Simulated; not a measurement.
Runs of the program on CsI. Symmetry: Pm-3m, No. 221, cubic system. The conventional cell has a = 4.567 Å, b = 4.567 Å, c = 4.567 Å, α = 90.00°, β = 90.00°, γ = 90.00°. Around Cs (site symmetry m-3m) lie 8 I at 3.95 Å. I (site symmetry m-3m) has 8 Cs at 3.95 Å as nearest neighbours.

```tsv
task	level	potentials or basis	spin	cell	k mesh	cutoff (eV)	smearing	driver	conventional	optimizer	fmax	steps	other keys	gap on the mesh (eV)	pressure (GPa)
density of states	LDA	NC	non-collinear, ferromagnetic start, SOC	as given	6 × 6 × 6	952	fixed	chain	-	-	-	-	kpoints.mp_grid.shift = [0.5, 0.5, 0.5]; scf.n_extra_bands = 8; …	3.89	-1.3
Born charges and dielectric tensor	exchange-only PBE	built-in PAW	off	volume scaled by 0.8	6 × 6 × 6	420	fixed	chain	yes	-	-	-	-	3.86	-
Born charges and dielectric tensor	exchange-only PBE	built-in PAW	off	volume scaled by 0.8	6 × 6 × 6	420	fixed	-	-	-	-	-	-	3.86	-
electric field gradients	PBEsol	JTH PAW	off	cell strained at random at fixed volume	5 × 5 × 5	1200	tetrahedron	chain	-	-	-	-	-	3.67	-0.3
density of states	LDA	built-in PAW	SOC, no magnetisation	as given	6 × 6 × 6	420	fermi-dirac 0.15 eV	chain	yes	-	-	-	-	(a)	(b)
relaxation of cell and atoms	PBEsol	PseudoDojo PBEsol	off	relaxed	5 × 5 × 5	952	fermi-dirac 0.1 eV	calculator	-	BFGS	0.05	30	-	3.90	0.0
```

Estimate the missing entries.

(a) 3.28; (b) -1.4.

Caveats: spin-orbit coupling is left out, which moves the levels of the heavy elements (some runs); odd divisions of the mesh miss points on the zone boundary, where band edges often lie, so the gap on the mesh can be too wide (some runs); the starting moments weren't kept (some runs); the thresholds are loose for stress (some runs); the potentials were made for another functional, which shifts forces and pressure (some runs); the PAW data sets come from PBE, with cores solved anew for the run's functional, which leaves a small shift of forces and pressure (some runs); with tetrahedron occupations forces and stress needn't match the slope of the energy (some runs).

A k mesh can miss the band edges, and rows without SOC leave out spin-orbit coupling on Cs, I.

The runs don't all hold the same shells in valence.

Cost: 6 timed runs behind this (inputs of 2 atoms) took 5.3 s to 1.8 min of wall time each (median 15 s), on 2 threads of Arm Neoverse V1. Of these: PBEsol cell relaxation, 5.3 s. The hosts were shared, so the times are rough. The program was a development build.
